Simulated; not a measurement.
A frame of Li₃ClO from dynamics at 3600 K, with the forces (eV/Å) computed on a k mesh in the last three columns. Computed with DFT PBE, scalar-relativistic, plane waves, PAW.

Cutoff 420 eV; k points 3×3×3 on the computed 20-atom cell (Γ-centred); Fermi–Dirac smearing, width 0.31 eV; no spin polarisation.

```xyz
20
Lattice="6.152 -0.045 0.055 -0.045 6.448 0.029 0.055 0.029 6.395" Properties=species:S:1:pos:R:3:forces:R:3 pbc="T T T"
Li    5.017    5.357    5.926   -0.980   -0.020   -0.390
Li    6.074    3.759    4.833   -0.470   -1.060   -0.780
Li    2.725    0.522    0.452   -1.450   -1.020    0.020
Li    4.238    2.011    5.935    0.500   -1.290   -3.210
Li    6.070    4.737    1.426   -0.560   -2.670   -0.210
Li    5.091    0.159    1.022   -0.910   -0.410    0.180
Li    5.826    1.929    0.923    2.200    1.040   -0.150
Li    1.737    1.752    3.987    0.170   -0.840    1.300
Li    1.553    3.852    6.248    1.010   -0.700    0.560
Li    4.901    6.371    3.603   -0.050    0.500    1.350
Li    3.651    3.319    0.435   -1.360    2.390    1.140
Li    2.832    4.240    2.540    0.810    0.280    1.160
Cl    0.640    6.279    2.363    0.180    2.270    0.670
Cl    3.339    4.963    4.644   -0.300   -0.240   -0.970
Cl    1.042    3.259    2.566   -1.630   -0.880    0.620
Cl    3.912    1.776    3.017    0.300    0.270   -1.410
O     3.077    5.050    1.135    1.400    1.270   -1.640
O     2.200    2.012    5.837    1.660    1.200    0.960
O     5.410    3.527    0.220    0.980    0.580   -1.560
O     5.693    0.638    5.380   -1.490   -0.650    2.360
```

Static pressure 4.8 GPa (no kinetic part), a gap on the mesh of 2.33 eV.

Counting as bonded all pairs within 1.2 times the summed covalent radii, but none from a metal cation to another cation:

```tsv
atom → neighbour	mean count	mean length (Å)	spread (Å)
Cl → Li	4.25	2.36	0.24
Li → Cl	1.42	2.36	0.24
Li → O	1.58	1.98	0.16
O → Li	4.75	1.98	0.16
```

Angles between all pairs of such bonds at an atom (mean ± spread): 106 ± 34° at Cl, 112 ± 23° at Li, 101 ± 32° at O.

An odd mesh misses points on the zone edge, so a gap read on it can be too wide.

Cost: 1 run of about 0.37 core-minutes, on Intel Xeon Platinum 8488C (Sapphire Rapids) (shared hosts).